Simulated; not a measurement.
TbHg:

```xyz
2
Lattice="3.6780 0.0000 0.0000 0.0000 3.6780 0.0000 0.0000 0.0000 3.6780" Properties=species:S:1:pos:R:3 pbc="T T T"
Hg    0.0000    0.0000    0.0000
Tb    1.8390    1.8390    1.8390
```

Alike in all runs: program unnamed; functional PBE; potentials or basis built-in PAW; cutoff 420 eV (not typed: the program's choice for these potentials); k mesh 7 × 7 × 7; occupations fermi-dirac, width 0.05 eV.

The same cell was started in several ways:

```csv
start,free energy over the lowest (meV/atom),net moment (μB),site or absolute moments (μB),gap
no spin polarisation,2605.7,-,-,none (metal or under the smearing width)
"collinear spin, ferromagnetic start of up to 6 μB",0.0,5.91,Hg +0.01; Tb +5.78,none (metal or under the smearing width)
"collinear spin, random start of up to 4.5 μB",0.0,-5.91,Hg -0.01; Tb -5.78,none (metal or under the smearing width)
```

Allowing spin polarisation gains 2606 meV/atom. A still lower state may exist.

Caveats: without U or exact exchange the f levels are misplaced, which can close gaps and shift moments and volumes; the magnetic or orbital state may not be the lowest (some runs).

Cost: 3 timed runs behind this (PBE single point; inputs of 2 atoms) took 1.3 to 81 s of wall time each, on 2 threads of Arm Neoverse V2. Launch command: `dft run input.yaml --threads 2 --pin off --max-ram 5632MiB --backend cpu --events-out ev --progress --plain --runs-dir out`. The hosts were shared, and the program was a development build.
